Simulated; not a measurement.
Ag under changes of volume

One of the cells (17.048 Å³/atom); the others are scaled copies at fixed shape and fractional positions:

```xyz
1
Lattice="0.0000 2.0427 2.0427 2.0427 0.0000 2.0427 2.0427 2.0427 0.0000" Properties=species:S:1:pos:R:3 pbc="T T T"
Ag    0.0000    0.0000    0.0000
```

| Item | Value |
| --- | --- |
| Program | unnamed code |
| Functional | r2SCAN |
| Potentials or basis | all-electron LAPW, scalar-relativistic |
| Cutoff | 240 eV (chosen from the basis error) |
| Basis error allowed | 0.001 eV/atom |
| k mesh | 11 × 11 × 11 |
| Occupations | fermi-dirac, width 0.05 eV |
| Spin | no spin polarisation |

```tsv
volume (Å³/atom)	energy over the lowest point (meV/atom)	pressure (GPa)
16.025	31.66	9.4
16.366	15.28	6.3
16.707	5.10	3.6
17.048	0.23	1.2
17.389	0.00	-0.8
17.730	3.69	-2.5
18.071	?	?
```

Question: What does the run at 18.071 Å³/atom give?

Answer: Energy over the lowest point 10.82 meV/atom; pressure -4.1 GPa.

Worked out: A Birch-Murnaghan fit of order 3 (a polynomial in V^(-2/3)) to the other rows has its minimum at 17.24 Å³/atom with B0 = V·E''(V) = 100 GPa and B' = 6.7. It gives 10.78 meV/atom at 18.071 Å³/atom, against the run's 10.82, and -dE/dV = -4.0 GPa, against -4.1.

Energies are extrapolated to zero smearing.

Cost: 7 timed runs behind this (r2SCAN single point) took 4 to 4.3 s of wall time each (median 4.2 s), on one thread of Arm Neoverse V2. Launch command: `dft run input.yaml --threads 1 --pin off --max-ram 3072MiB --backend cpu --events-out ev --progress --plain --runs-dir out`. The hosts were shared with other jobs. The program was a development build.
